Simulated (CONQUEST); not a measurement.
The system is TaS2.

```
Ta S
1.0
     3.35000    0.00000    0.00000
     0.00000    5.80237    0.00000
     0.00000    0.00000    5.86000
Ta S
2 4
Direct
  0.49825 0.50206 0.99788
  0.99825 0.00206 0.99788
  0.49918 0.83301 0.25146
  0.99918 0.33301 0.25146
  0.00217 0.66233 0.75418
  0.50217 0.16233 0.75418
```

The cell isn't the ideal one: atoms moved at random, drawn with an rms of 0.05 Å.

Base run:

| Property | Result |
| --- | --- |
| Program | CONQUEST 1.3 |
| Functional | PBE |
| Potentials or basis | PseudoDojo NC PBE, DZP, grid cutoff 120 Ha |
| k mesh | 8 × 5 × 5 |
| Occupations | fermi-dirac, width 0.05 eV |
| Spin | no spin polarisation |

Its results: band gap on the k mesh none (metal or under the smearing width); pressure 10.9 GPa; largest force 2.022 eV/Å.

Task: The run is repeated on the same cell with these changes: potentials or basis from PseudoDojo NC PBE, DZP, grid cutoff 120 Ha to PseudoDojo NC PBE, DZ, grid cutoff 120 Ha. What comes out?

Result: Band gap on the k mesh none (metal or under the smearing width); pressure 15.6 GPa; largest force 2.937 eV/Å.

Caveats: the basis of atomic orbitals isn't converged, which shifts pressures, moduli and gaps; the box holds several primitive cells, so bands are folded and the points are those of the box's own zone (some runs); the atomic basis is small (some runs).

Run times: of two timed runs behind this (PBE single point), the shorter needed 43 s of wall time and the longer 71 s, on one thread of AMD EPYC 9R45 (Zen 5) or Intel Xeon Platinum 8559C (Emerald Rapids). Launch command: `Conquest`. The hosts were shared with other jobs.
